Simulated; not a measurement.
# Zr2CN (R-3m): a series of runs

Runs on Zr2CN. Level: PBEsol. Tasks: band structure.

Everything below comes from runs of the program. Logs are shortened: lines on timing, memory, paths and dates and some standing lists are left out, and cuts for length are marked.

## 1. Starting point

It takes space group R-3m (No. 166, trigonal). The conventional cell has a = 3.290 Å, b = 3.290 Å, c = 16.118 Å, α = 90.00°, β = 90.00°, γ = 120.00°. Around Zr (site symmetry 3m) lie 3 C at 2.32 Å and 3 N at 2.34 Å. N (site symmetry -3m) has 6 Zr at 2.34 Å as nearest neighbours. C (site symmetry -3m) is surrounded by 6 Zr at 2.32 Å.

The cell comes from a database or a generator and needn't be the stable form of this composition.

## 2. Band structure, PBEsol

File input.yaml:

```yaml
crystal:
  lattice:
    - [1.644982798, 0.9497312612, 5.3726182906]
    - [-1.644982798, 0.9497312612, 5.3726182906]
    - [0.0, -1.8994625224, 5.3726182906]
  atoms:
    - { symbol: Zr, position: [0.25093274, 0.25093274, 0.25093274] }
    - { symbol: Zr, position: [0.74906726, 0.74906726, 0.74906726] }
    - { symbol: "N", position: [0.5, 0.5, 0.5] }
    - { symbol: C, position: [0.0, 0.0, 0.0] }
kpoints:
  mp_grid: { grid: [9, 9, 9] }
  band_path:
    path:
      - [0.0, 0.0, 0.0]
      - [0.5, 0.0, 0.0]
      - [0.5, 0.1874990153, -0.1874990153]
    npoints: 12
scf:
  occupations: { method: fermi_dirac, width: 0.05 }
hamiltonian:
  xc: pbesol
  pseudopotentials: { kind: all_electron, lapw: { basis_error: 0.002 } }
output:
  forces: true
  stress: true
  eigenvalues: true
```

Potentials or basis: all-electron LAPW, scalar-relativistic.

Started as:

```sh
$ dft run input.yaml --threads 2 --pin off --max-ram 8192MiB --backend cpu --events-out ev --progress --plain --runs-dir out
```

Output:

```text
Warning: RAYON_NUM_THREADS=2 ignored (pool sized by the plan → 2); use --threads N
LAPW: plane waves up to 8.130 Å⁻¹, error target 2.0e-3 eV per atom; small_component_spin mean_spin; C in spheres of 1.050 Å, 6 of its electrons in bands, Dirac shells []; N in spheres of 1.068 Å, 7 of its electrons in bands, Dirac shells []; Zr in spheres of 1.268 Å, 30 of its electrons in bands, Dirac shells [] (how accurate: hamiltonian.pseudopotentials.lapw.basis_error, Limitations)
Engine: dft, aarch64-unknown-linux-gnu
Pseudopotentials: kind: all_electron
Pseudopotential: Zr, LAPW, valence charge 30, lapw/all_electron/scalar/gaussian/Zr, Koelling and Harmon's equation, gaussian nucleus
Pseudopotential: N, LAPW, valence charge 7, lapw/all_electron/scalar/gaussian/N, Koelling and Harmon's equation, gaussian nucleus
Pseudopotential: C, LAPW, valence charge 6, lapw/all_electron/scalar/gaussian/C, Koelling and Harmon's equation, gaussian nucleus
Functional definition: PBEsol
  exchange = pbesol_x
  correlation = pbesol_c
Crystal: 4 atoms, lattice volume = 50.362 Å³
Basis set: ecut = 251.79715174135683 eV, 487 PW (Γ), FFT grids on a1−a3, a2−a3, a3, exchange–correlation at level 2
Bands: 44, of which v1, the nominal top of the filled ones, is band 37 counted from 1 (36 counted from 0)
Symmetry: 12 space group operations
Space group: R-3m (ITA 166), of the structure as read, at distance tolerance 3.7e-5 Å
k-points: 85 of 729
Non-local potential: Zr, projectors of the file, none
Non-local potential: N, projectors of the file, none
Non-local potential: C, projectors of the file, none
Initial density: superposition of atomic densities (chi_scale 0.1, normalization cell, long waves kept (reshape's long-wave potential 0.07 eV rms))
Initial wavefunctions: plane waves of lowest kinetic energy (no species holds an atomic orbital)
Functional: x = pbesol(κ = 0.804, μ = 0.12345679012345678), c = pbesol(β = 0.046)
iter 1 solved again at ethr=1.43e-2 eV; its pass at ethr=1.00e-1 eV (dr2=1.04e1 eV) is discarded
SCF iter   1: F=—  HF=-198270.983422 eV  |F-HF|=—  |Δ(HF+E_count)|=         —  Δρ=1.18e-1  dr2=1.04e1  ethr=1.43e-2  ⟨swp⟩=2.0  Hψ=24771  notcnv=0
preconditioner: auto → Kerker (q_TF=auto, 2.902 Å⁻¹)  [metal: Δε(μ)=0.017 eV  Ē_g=18.445 eV  σ=0.050 eV  W_gap=0.08  n_scr=22 (ndim 8)  ℏωp=28.2 eV  f_vac=0.000  D(μ)=1.14/eV (n_scr^D=2)]
iter 2 solved again at ethr=9.02e-4 eV; its pass at ethr=1.43e-2 eV (dr2=6.59e-1 eV) is discarded
SCF iter   2: F=—  HF=-198267.201274 eV  |F-HF|=—  |Δ(HF+E_count)|=    3.78e0  Δρ=2.41e-2  dr2=6.58e-1  ethr=9.02e-4  ⟨swp⟩=2.0  Hψ=18707  notcnv=0
SCF iter   3: F=—  HF=-198267.070062 eV  |F-HF|=—  |Δ(HF+E_count)|=   1.31e-1  Δρ=3.07e-2  dr2=8.03e-1  ethr=9.01e-4  ⟨swp⟩=2.4  Hψ=11205  notcnv=0
SCF iter   4: F=—  HF=-198266.991217 eV  |F-HF|=—  |Δ(HF+E_count)|=         —  Δρ=1.61e-2  dr2=3.25e-1  ethr=9.01e-4  ⟨swp⟩=2.0  Hψ=10455  notcnv=0
the basis was enlarged: its passes take 349.4 KiB over the memory plan, 2 of 2 planned eigensolver slots
SCF iter   5: F=—  HF=-198266.942316 eV  |F-HF|=—  |Δ(HF+E_count)|=   4.89e-2  Δρ=4.20e-3  dr2=1.49e-2  ethr=4.45e-4  ⟨swp⟩=2.0  Hψ=11468  notcnv=0
SCF iter   6: F=—  HF=-198266.938883 eV  |F-HF|=—  |Δ(HF+E_count)|=   3.43e-3  Δρ=1.81e-3  dr2=4.45e-3  ethr=2.05e-5  ⟨swp⟩=2.0  Hψ=11572  notcnv=0
SCF iter   7: F=—  HF=-198266.937579 eV  |F-HF|=—  |Δ(HF+E_count)|=   1.30e-3  Δρ=6.93e-4  dr2=9.51e-4  ethr=6.10e-6  ⟨swp⟩=2.0  Hψ=11546  notcnv=0
SCF iter   8: F=—  HF=-198266.937375 eV  |F-HF|=—  |Δ(HF+E_count)|=   2.04e-4  Δρ=4.65e-4  dr2=1.78e-4  ethr=1.30e-6  ⟨swp⟩=2.5  Hψ=11595  notcnv=0
SCF iter   9: F=—  HF=-198266.937327 eV  |F-HF|=—  |Δ(HF+E_count)|=   4.86e-5  Δρ=9.29e-5  dr2=1.06e-5  ethr=2.44e-7  ⟨swp⟩=2.0  Hψ=11545  notcnv=0
SCF iter  10: F=—  HF=-198266.937315 eV  |F-HF|=—  |Δ(HF+E_count)|=   1.22e-5  Δρ=4.79e-5  dr2=1.81e-6  ethr=1.45e-8  ⟨swp⟩=2.0  Hψ=11545  notcnv=0
SCF iter  11: F=—  HF=-198266.937314 eV  |F-HF|=—  |Δ(HF+E_count)|=   3.43e-7  Δρ=2.15e-5  dr2=2.77e-7  ethr=2.47e-9  ⟨swp⟩=2.5  Hψ=11597  notcnv=0
SCF iter  12: F=-198266.937314 eV  HF=-198266.937314 eV  |F-HF|=8.03e-8  |Δ(HF+E_count)|=   1.51e-7  Δρ=8.23e-6  dr2=8.52e-8  ethr=3.80e-10  ⟨swp⟩=2.5  Hψ=11594  notcnv=0
SCF 1 converged in 12 iterations: F = -198266.937314 eV  dr2 = 8.52e-8
NSCF: frozen V_eff on 25 k-points
SCF converged after 12 iterations
Free energy (F): -198266.937314 eV
Harris-Foulkes:  -198266.937314 eV  (|F-HF|=8.03e-8)
Internal energy: -198266.926263 eV  (E = F + TS)
E sigma→0 (E₀):  -198266.931788 eV
Entropy (-TS):   -0.011051 eV (-2.763 meV/atom)
Fermi energy:    17.830331 eV
--- Per-component energies (eV) ---
  E_band       = -9298.475951
  E_kinetic    = 204676.699139
  E_xc         = -6436.185680
  E_electrostatic = -396507.439722  (all electrons and nuclei)
  E_smearing   = -0.011051  (= −TS)
  E_closure    = 0.000000  (closes the sum)
  E_atoms      = -198227.127692  (free atoms, spherical and without spin; not in F)
  Σ components = -198266.937314   (vs F -198266.937314, Δ=0.00e0)
  Basis errors (estimates in eV, not in F): energy 6.1e-4 per atom: plane waves 5.5e-4 (3.1e-4 summed), levels above the bands 3.5e-40, relativity 1.9e-8, radial functions 6.0e-5, core shells 3.7e-11; eigenvalues (radial functions only) 3.7e-6; not estimated: angular momenta, meshes, grids; target (lapw.basis_error) 2.0e-3; muffin-tin radii C 1.050 Å, N 1.068 Å, Zr 1.268 Å
--- Forces (eV/Å), atoms counted from 1 ---
  atom   1  Zr     0.00000000    -0.00000000    -0.08779597
  atom   2  Zr     0.00000000     0.00000000     0.08779597
  atom   3  N     -0.00000000     0.00000000    -0.00000000
  atom   4  C      0.00000000     0.00000000     0.00000000
  max |Σ_I F_I| component: 1.05e-30 eV/Å
--- Stress (GPa, compression-positive) ---
       -5.981825       0.000000       0.000000
        0.000000      -5.981825      -0.000000
        0.000000       0.000000      -5.573931
  P = ⅓ Tr σ = -5.8459 GPa (-58.459 kbar)
--- Band table (eV; the first three rows and the last of 85) ---
  k-point 0: bands = ["-380.4404", "-380.4404", "-357.6545", "-293.5699", "-293.5699", "-293.5685", "-293.5685", "-293.5685", "-293.5685", "-245.7957", "-151.0036", "-151.0036", "-151.0023", "-151.0023", "-151.0023", "-151.0023", "-150.9962", "-150.9962", "-150.9962", "-150.9962", "-31.0840", "-30.9659", "-9.7679", "-8.8690", "-8.8690", "-8.7849", "-8.7825", "-8.7825", "2.9317", "7.7297", "11.1935", "13.2817", "13.2817", "16.7927", "16.9930", "16.9930", "17.9922", "17.9922", "17.9941", "19.8410", "19.8410", "21.4813", "21.4813", "21.9797"]
  k-point 1: bands = ["-380.4404", "-380.4404", "-357.6545", "-293.5699", "-293.5699", "-293.5685", "-293.5685", "-293.5685", "-293.5685", "-245.7957", "-151.0036", "-151.0036", "-151.0023", "-151.0023", "-151.0023", "-151.0023", "-150.9962", "-150.9962", "-150.9962", "-150.9962", "-31.0715", "-30.9604", "-9.7210", "-8.9513", "-8.8856", "-8.8820", "-8.8037", "-8.7982", "3.0527", "7.6415", "11.4916", "13.3880", "13.4439", "15.6922", "16.2285", "16.4397", "17.8725", "18.6781", "18.6969", "20.2229", "20.7051", "20.8990", "21.3608", "21.8738"]
  k-point 2: bands = ["-380.4404", "-380.4404", "-357.6545", "-293.5699", "-293.5699", "-293.5685", "-293.5685", "-293.5685", "-293.5685", "-245.7957", "-151.0036", "-151.0036", "-151.0023", "-151.0023", "-151.0023", "-151.0023", "-150.9962", "-150.9962", "-150.9962", "-150.9962", "-31.0383", "-30.9477", "-9.5923", "-9.1559", "-9.1228", "-8.9262", "-8.8582", "-8.8414", "3.2948", "7.5946", "12.1422", "13.3660", "13.6185", "14.4756", "15.3309", "15.8098", "17.6721", "19.7477", "19.7721", "20.1295", "21.0546", "21.2845", "21.3741", "22.4420"]
  k-point 84: bands = ["-380.4404", "-380.4404", "-357.6545", "-293.5699", "-293.5699", "-293.5685", "-293.5685", "-293.5685", "-293.5685", "-245.7957", "-151.0036", "-151.0036", "-151.0023", "-151.0023", "-151.0023", "-151.0023", "-150.9962", "-150.9962", "-150.9962", "-150.9962", "-31.0210", "-31.0116", "-9.3327", "-9.2780", "-8.9236", "-8.8769", "-8.8539", "-8.8128", "3.2700", "7.2466", "13.0800", "13.1733", "13.8125", "14.4399", "15.1960", "15.4316", "18.0075", "19.1722", "19.3357", "20.2277", "20.2443", "20.7226", "21.8944", "22.1023"]
```

Wall time 30 s (2 threads of Arm Neoverse V2, shared host); peak memory 0.61 GiB.

Results:

```yaml
Free_energy: -198266.9373 eV
Pressure: -5.8 GPa
Largest_force: 0.088 eV/Å
Band_gap_along_the_path: none (metal or under the smearing width)
```

Forces on the atoms (eV/Å):
```
Zr   0.000  0.000 -0.088
Zr   0.000  0.000  0.088
N    0.000  0.000  0.000
C    0.000  0.000  0.000
```

Levels at the corners of the path, in eV from the Fermi level:
```tsv
point	band 34	band 35	band 36	band 37	band 38	band 39
Γ	-1.04	-0.84	-0.84	0.16	0.16	0.16
L	-4.00	-3.27	-2.53	-0.01	0.70	3.96
B1	-3.51	-3.48	-2.94	1.00	1.45	3.15
```

## 3. Band structure, PBEsol

input.yaml, as its differences from that of step 2:

```diff
@@ -22,3 +22,6 @@
   xc: pbesol
-  pseudopotentials: { kind: all_electron, lapw: { basis_error: 0.002 } }
+  pseudopotentials:
+    kind: all_electron
+    lapw: { basis_error: 0.002 }
+    relativity: none
 output:
```

Potentials or basis: all-electron LAPW, non-relativistic.

Started as:

```sh
$ dft run input.yaml --threads 2 --pin off --max-ram 8192MiB --backend cpu --events-out ev --progress --plain --runs-dir out
```

Output:

```text
Warning: RAYON_NUM_THREADS=2 ignored (pool sized by the plan → 2); use --threads N
LAPW: plane waves up to 8.140 Å⁻¹, error target 2.0e-3 eV per atom; C in spheres of 1.049 Å, 6 of its electrons in bands, Dirac shells []; N in spheres of 1.066 Å, 7 of its electrons in bands, Dirac shells []; Zr in spheres of 1.269 Å, 30 of its electrons in bands, Dirac shells [] (how accurate: hamiltonian.pseudopotentials.lapw.basis_error, Limitations)
Engine: dft, aarch64-unknown-linux-gnu
Pseudopotentials: kind: all_electron
Pseudopotential: Zr, LAPW, valence charge 30, lapw/all_electron/none/Zr, Schrödinger's equation, point nucleus
Pseudopotential: N, LAPW, valence charge 7, lapw/all_electron/none/N, Schrödinger's equation, point nucleus
Pseudopotential: C, LAPW, valence charge 6, lapw/all_electron/none/C, Schrödinger's equation, point nucleus
Functional definition: PBEsol
  exchange = pbesol_x
  correlation = pbesol_c
[... 49 lines left out ...]
  atom   2  Zr     0.00000000     0.00000000     0.17336429
  atom   3  N      0.00000000     0.00000000     0.00000000
  atom   4  C      0.00000000     0.00000000     0.00000000
  max |Σ_I F_I| component: 1.05e-30 eV/Å
--- Stress (GPa, compression-positive) ---
       -4.538773       0.000000       0.000000
        0.000000      -4.538773      -0.000000
        0.000000       0.000000      -3.862026
  P = ⅓ Tr σ = -4.3132 GPa (-43.132 kbar)
--- Band table (eV; the first three rows and the last of 85) ---
  k-point 0: bands = ["-363.8626", "-363.8626", "-357.3972", "-289.5242", "-289.5242", "-289.5229", "-289.5229", "-289.5229", "-289.5229", "-245.7232", "-153.9303", "-153.9303", "-153.9292", "-153.9292", "-153.9292", "-153.9292", "-153.9230", "-153.9230", "-153.9230", "-153.9230", "-28.5689", "-28.4184", "-9.3259", "-8.3760", "-8.3760", "-8.2878", "-8.2862", "-8.2862", "3.1483", "7.8984", "11.3973", "13.2668", "13.2668", "16.8252", "17.0095", "17.0095", "17.8727", "17.8727", "17.8753", "19.6678", "19.6678", "21.2779", "21.2779", "21.9949"]
  k-point 1: bands = ["-363.8626", "-363.8626", "-357.3972", "-289.5242", "-289.5242", "-289.5229", "-289.5229", "-289.5229", "-289.5229", "-245.7232", "-153.9303", "-153.9303", "-153.9292", "-153.9292", "-153.9292", "-153.9292", "-153.9230", "-153.9230", "-153.9230", "-153.9230", "-28.5529", "-28.4114", "-9.2763", "-8.4628", "-8.3935", "-8.3911", "-8.3085", "-8.3016", "3.2565", "7.8013", "11.6866", "13.3785", "13.4574", "15.6964", "16.2349", "16.4284", "17.7660", "18.5648", "18.6000", "20.0619", "20.6080", "20.7799", "21.1642", "21.8217"]
  k-point 2: bands = ["-363.8626", "-363.8626", "-357.3972", "-289.5242", "-289.5242", "-289.5229", "-289.5229", "-289.5229", "-289.5229", "-245.7232", "-153.9303", "-153.9303", "-153.9292", "-153.9292", "-153.9292", "-153.9292", "-153.9230", "-153.9230", "-153.9230", "-153.9230", "-28.5108", "-28.3952", "-9.1402", "-8.6787", "-8.6448", "-8.4364", "-8.3656", "-8.3468", "3.4633", "7.7349", "12.3105", "13.4330", "13.6237", "14.5094", "15.3387", "15.7886", "17.5884", "19.6246", "19.6385", "20.0564", "20.8789", "21.1934", "21.2133", "22.4561"]
  k-point 84: bands = ["-363.8626", "-363.8626", "-357.3972", "-289.5242", "-289.5242", "-289.5229", "-289.5229", "-289.5229", "-289.5229", "-245.7232", "-153.9303", "-153.9303", "-153.9292", "-153.9292", "-153.9292", "-153.9292", "-153.9230", "-153.9230", "-153.9230", "-153.9230", "-28.4887", "-28.4769", "-8.8657", "-8.8078", "-8.4343", "-8.3852", "-8.3606", "-8.3172", "3.4540", "7.4687", "13.1635", "13.2562", "13.8146", "14.4857", "15.1747", "15.3944", "17.9336", "19.0313", "19.2806", "20.0690", "20.1548", "20.6080", "21.8067", "21.9567"]
```

It took 29 s on 2 threads of Arm Neoverse V2, shared host; peak memory 0.58 GiB.

What came out:

| Property | Result |
| --- | --- |
| Free energy | -195112.3053 eV |
| Pressure | -4.3 GPa |
| Largest force | 0.173 eV/Å |
| Band gap along the path | none (metal or under the smearing width) |

Forces in eV/Å, atoms in the order of the input:
```
Zr   0.000  0.000 -0.173
Zr   0.000  0.000  0.173
N    0.000  0.000  0.000
C    0.000  0.000  0.000
```

Levels at the corners of the path, in eV from the Fermi level:
| point | band 34 | band 35 | band 36 | band 37 | band 38 | band 39 |
| --- | --- | --- | --- | --- | --- | --- |
| Γ | -0.95 | -0.77 | -0.77 | 0.09 | 0.09 | 0.10 |
| L | -3.92 | -3.19 | -2.51 | -0.03 | 0.71 | 3.86 |
| B1 | -3.40 | -3.38 | -2.89 | 1.00 | 1.43 | 3.07 |

Caveat: relativity is left out, which matters for the heavier elements.

## 4. Band structure, PBEsol

input.yaml, as its differences from that of step 3:

```diff
@@ -22,6 +22,3 @@
   xc: pbesol
-  pseudopotentials:
-    kind: all_electron
-    lapw: { basis_error: 0.002 }
-    relativity: none
+  pseudopotentials: { kind: all_electron, datasets: crystal }
 output:
@@ -30 +27,3 @@
   eigenvalues: true
+  elf: true
+  volumetric_format: npy
```

Potentials or basis: all-electron PAW datasets made for the crystal.

Started as:

```sh
$ dft run input.yaml --threads 2 --pin off --max-ram 8192MiB --backend cpu --events-out ev --progress --plain --runs-dir out
```

It took 14 s on 2 threads of Arm Neoverse V2, shared host; peak memory 0.74 GiB.

The run converged. Its results:

| Quantity | Value |
| --- | --- |
| Free energy | -198266.9390 eV |
| Pressure | -5.8 GPa |
| Largest force | 0.088 eV/Å |
| Band gap along the path | none (metal or under the smearing width) |

Forces in eV/Å, atoms in the order of the input:
```
Zr   0.000  0.000 -0.088
Zr   0.000  0.000  0.088
N    0.000  0.000  0.000
C    0.000  0.000  0.000
```

Stress tensor (GPa, compression positive):
```
-5.98  0.00  0.00
 0.00 -5.98  0.00
 0.00  0.00 -5.57
```

Levels at the corners of the path, in eV from the Fermi level:
```tsv
point	band 14	band 15	band 16	band 17	band 18	band 19
Γ	-1.04	-0.84	-0.84	0.16	0.16	0.16
L	-4.00	-3.27	-2.53	-0.01	0.70	3.96
B1	-3.51	-3.48	-2.94	1.00	1.45	3.15
```

(Continued in part 2 of 2.)
